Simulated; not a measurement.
**CuTe2: strain energy, fitted**

CuTe2, P-3m1, a = 4.029 Å, c = 5.122 Å. The structure is a Materials Project entry; whether it is the stable form wasn't checked. The program: PBE, PAW, 420 eV, Γ-centred 12×12×8 mesh on 3 atoms, Gaussian smearing 0.10 eV; no spin polarisation. Series: strain along c alone, the other axes held, atoms relaxed; x is the strain in per cent. y is the free energy over the unstrained cell, V0 = 24.002 Å³/atom.

| x (%) | y (meV/atom) |
| --- | --- |
| -6.0 | ? |
| -4.0 | 12.36 |
| -2.0 | 3.01 |
| 0.0 | 0.00 |
| 2.0 | 2.69 |
| 4.0 | 10.45 |
| 6.0 | 22.35 |

Q: Fit y = c2 x² + c3 x³ to the other rows, turn c2 into a modulus, and predict the missing energy.

A: Least squares on the rows shown. y = 0.71227 x² − 0.015204 x³. In eV per unit strain² c2 is 7.123; this is C33 with relaxed ions (E = ½ C33 V0 ε²): 2 × 7.123 × 160.2 / (24.002) = 95 GPa. At x = -6.0 the fit asked for gives 28.93 meV/atom. The run gave 28.84 meV/atom, so the fit is 0.09 meV/atom too high, a small miss on the scale of the series.

Wall times with 3 atoms in the input, where recorded: PBE single point, 12 s; PBE relaxation (6 runs), 35 to 69 s each. They ran on one thread (processor not recorded). The times give a sense of scale, and aren't a controlled comparison. The program was a development build.
